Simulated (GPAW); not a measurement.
The system is BaPbO3.

```xyz
5
Lattice="4.3622 0.0000 0.0000 0.0000 4.3622 0.0000 0.0000 0.0000 4.3622" Properties=species:S:1:pos:R:3 pbc="T T T"
Pb    0.0000    0.0000    0.0000
Ba    2.1811    2.1811    2.1811
O     2.1811    0.0000    0.0000
O     0.0000    0.0000    2.1811
O     0.0000    2.1811    0.0000
```

The cell comes from a database or a generator and needn't be the stable form of this composition.

| Item | Value |
| --- | --- |
| Program | GPAW 26.7.0 |
| Task | relaxation of cell and atoms |
| Functional | PBEsol |
| Potentials or basis | PAW data sets generated in the run's folder for this functional |
| Cutoff | 800 eV |
| Basis | pw |
| k mesh | 6 × 6 × 6 |
| Occupations | fermi-dirac, width 0.05 eV |
| Spin | no spin polarisation |

At the start: pressure -5.9 GPa; volume 16.60 Å³/atom.

Question: Where does the relaxation end?

Answer: Over 4 steps the energy falls by 18.8 meV/atom and the volume is 15.65 Å³/atom (-5.7 %); space group Pm-3m (No. 221, to 0.05 Å).

Step by step:
```csv
step,energy change (eV),largest force (eV/Å),pressure (GPa),volume (Å³)
1,0.0000,0.0000,-5.88,83.01
2,-0.0152,0.0000,-5.44,82.58
3,-0.0927,0.0000,0.76,77.71
4,-0.0941,0.0000,-0.08,78.26
```

Final structure:
```yaml
crystal:
  lattice:
    - [4.27732, 0.00000, 0.00000]
    - [0.00000, 4.27732, 0.00000]
    - [0.00000, 0.00000, 4.27732]
  atoms:
    - { symbol: Pb, position: [0.00000, 0.00000, 0.00000] }
    - { symbol: Ba, position: [0.50000, 0.50000, 0.50000] }
    - { symbol: O, position: [0.50000, 0.00000, 0.00000] }
    - { symbol: O, position: [0.00000, 0.00000, 0.50000] }
    - { symbol: O, position: [0.00000, 0.50000, 0.00000] }
```

Caveat: the real-space grid changes only in steps as the cell moves.

Cost: the PBEsol cell relaxation behind this (5 atoms in its input) took 5.6 min of wall time on one thread of Arm Neoverse N1. The host was shared with other jobs, which can slow a run.
